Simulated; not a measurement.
Write the native input for the program that does the following.

| Item | Value |
| --- | --- |
| Task | single point |
| Functional | PBE |
| Potentials or basis | built-in PAW |
| Cutoff | 420 eV (not typed: the program's choice for these potentials) |
| k mesh | 9 × 9 × 5 |
| Occupations | gaussian, width 0.018 eV |
| Spin | no spin polarisation |

Crystal: TiSe2.

```
Se Ti
1.0
     3.53600    0.00000    0.00000
    -1.76800    3.06227    0.00000
     0.00000    0.00000    6.00400
Se Ti
2 1
Cartesian
  1.7680 1.0208 4.4718
  0.0000 2.0415 1.5322
  0.0000 0.0000 0.0000
```

The input as run:

input.yaml

```yaml
crystal:
  lattice:
    - [3.536, 0.0, 0.0]
    - [-1.768, 3.0622658278, 0.0]
    - [0.0, 0.0, 6.004]
  atoms:
    - { symbol: Se, position: [0.6666666667, 0.3333333333, 0.7448] }
    - { symbol: Se, position: [0.3333333333, 0.6666666667, 0.2552] }
    - { symbol: Ti, position: [0.0, 0.0, 0.0] }
hamiltonian:
  xc: pbe
  pseudopotentials: { kind: paw }
kpoints:
  mp_grid: { grid: [9, 9, 5] }
scf:
  occupations: { method: gaussian, width: 0.018 }
output:
  forces: true
  stress: true
  eigenvalues: true
  write_density: true
  write_potential: true
  elf: true
  volumetric_format: npy
```

Potentials or basis: built-in PAW.

Command:

```console
$ dft run input.yaml --threads 2 --pin off --max-ram 5632MiB --backend cpu --events-out ev --progress --plain --runs-dir out
```

It gave:

The pressure is 1.4 GPa. The largest force is 0.073 eV/Å and the band gap on the k mesh is none (metal or under the smearing width).

Caveat: this functional lacks dispersion, which binds the layers, so the pressure and a relaxed spacing across them are unreliable.

It took 11 s on 2 threads of Intel(R) Xeon(R) Processor @ 2.50GHz (Skylake/Cascade Lake), on a shared host, peak memory 0.42 GiB.
